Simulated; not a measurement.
NbRh: the effect of target pressure

Crystal: NbRh.

```
Rh Nb
1.0
     2.84200    0.00000    0.00000
     0.00000    2.84200    0.00000
     0.00000    0.00000    3.80900
Rh Nb
1 1
Cartesian
  1.4210 1.4210 1.9045
  0.0000 0.0000 0.0000
```

Alike in all runs:

* Program: an electronic-structure code
* Task: relaxation of cell and atoms
* Functional: PBEsol
* Potentials or basis: all-electron LAPW, scalar-relativistic
* Basis error allowed: 0.001 eV/atom
* k mesh: 9 × 9 × 7
* Occupations: fermi-dirac, width 0.05 eV
* Spin: no spin polarisation

Each run relaxes the cell or the atoms first.

```csv
target pressure,relaxed volume (Å³/atom)
0 GPa,15.30
5 GPa,15.00
10 GPa,14.73
20 GPa,14.26
30 GPa,?
```

Q: What does the run with target pressure 30 GPa give?

A: Relaxed volume 13.85 Å³/atom.

Worked out: In Murnaghan's law V^(-B') rises as a straight line in P. The other rows fit best with B' = 4.5, V0 = 15.30 Å³/atom and B0 = 241 GPa, which gives 13.86 Å³/atom at 30 GPa, against the run's 13.85.

Run times: 5 timed runs behind this (PBEsol cell relaxation; inputs of 2 atoms) took 78 to 83 s of wall time each (median 80 s), on one thread of Arm Neoverse V1. The hosts were shared, so the times are rough. The program was a development build.
